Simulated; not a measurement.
## Hf3Si2: a sublattice moved along a line

The calculation used DFT PBEsol, scalar-relativistic, plane waves, PAW. Settings: plane waves to 420 eV, k-mesh 6×6×12 (Γ-centred), Gaussian smearing 0.15 eV. Spin–orbit coupling is left out, which can shift energies with elements as heavy as these. No spin polarisation. Energies are free energies at this smearing, counted from the undisturbed cell; pressure is positive in compression.

Reference structure (relaxed at this level; with this scan's settings it stands at 0.1 GPa; it needn't be the usual structure):

```
Hf Si
1.0
     6.97646    0.00000    0.00000
     0.00000    6.97646    0.00000
     0.00000    0.00000    3.60703
Hf Si
6 4
Direct
  0.67386 0.82614 0.50000
  0.82614 0.32614 0.50000
  0.32614 0.17386 0.50000
  0.17386 0.67386 0.50000
  0.50000 0.50000 0.00000
  0.00000 0.00000 0.00000
  0.62381 0.12381 0.00000
  0.87619 0.62381 0.00000
  0.12381 0.37619 0.00000
  0.37619 0.87619 0.00000
```

Every Si atom is moved by x along the Cartesian unit vector (0.000, 1.000, 0.000); the cell and all other atoms stay fixed. The cell is metallic on the mesh throughout.

```csv
x (Å),ΔE (meV/cell),force along x on the moved atoms (eV/Å),pressure (GPa)
-0.2000,?,?,1.9
-0.1000,181.7,3.65,0.5
0.0000,0.0,0.00,0.1
0.1500,411.3,-5.54,1.1
```

**Question.** Give the withheld values.

**Answer.** ΔE (meV/cell) at x (Å) = -0.2000: 737.0; force along x on the moved atoms (eV/Å) at x (Å) = -0.2000: 7.50.

Cost: 4 runs of about 13 core-minutes in all, on Arm Neoverse V2 (shared hosts).